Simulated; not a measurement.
LaTe:

```xyz
2
Lattice="0.0000 3.2180 3.2180 3.2180 0.0000 3.2180 3.2180 3.2180 0.0000" Properties=species:S:1:pos:R:3 pbc="T T T"
La    0.0000    0.0000    0.0000
Te    3.2180    3.2180    3.2180
```

| Item | Value |
| --- | --- |
| Program | unnamed code |
| Task | relaxation of cell and atoms |
| Functional | BLYP |
| Potentials or basis | built-in PAW |
| Cutoff | 420 eV (not typed: the program's choice for these potentials) |
| k mesh | 7 × 7 × 7 |
| Occupations | fermi-dirac, width 0.05 eV |
| Spin | no spin polarisation |

At the start: volume 33.32 Å³/atom.

**Question.** How do energy, volume and symmetry change on relaxing?

**Answer.** It ends after 5 steps and the volume is 36.35 Å³/atom (+9.1 %); space group Fm-3m (No. 225, to 0.05 Å).

Step by step:
| step | energy change (eV) | largest force (eV/Å) | volume (Å³) |
| --- | --- | --- | --- |
| 1 | 0.0000 | 0.0000 | 66.65 |
| 2 | -0.0539 | 0.0000 | 77.08 |
| 3 | -0.0867 | 0.0000 | 73.42 |
| 4 | -0.0876 | 0.0000 | 72.71 |
| 5 | -0.0883 | 0.0000 | 72.71 |

Final structure:
```
CELL_PARAMETERS angstrom
0.00000 3.31271 3.31271
3.31271 0.00000 3.31271
3.31271 3.31271 0.00000
ATOMIC_POSITIONS crystal
La 0.00000 0.00000 0.00000
Te 0.50000 0.50000 0.50000
```

Caveat: the plane-wave basis is chosen anew once the cell has moved, so the energies of steps on either side of that aren't comparable; the PAW data sets come from PBE, with cores solved anew for the run's functional, which leaves a small shift of forces and pressure.

Time and hardware: the BLYP cell relaxation behind this (2 atoms in its input) took 4.4 s of wall time on 2 threads of Arm Neoverse V2, with a peak memory of 0.36 GiB. Launch command: `dft run input.yaml --threads 2 --pin off --max-ram 5632MiB --backend cpu --events-out ev --progress --plain --runs-dir out`. The host was shared with other jobs. The program was a development build.
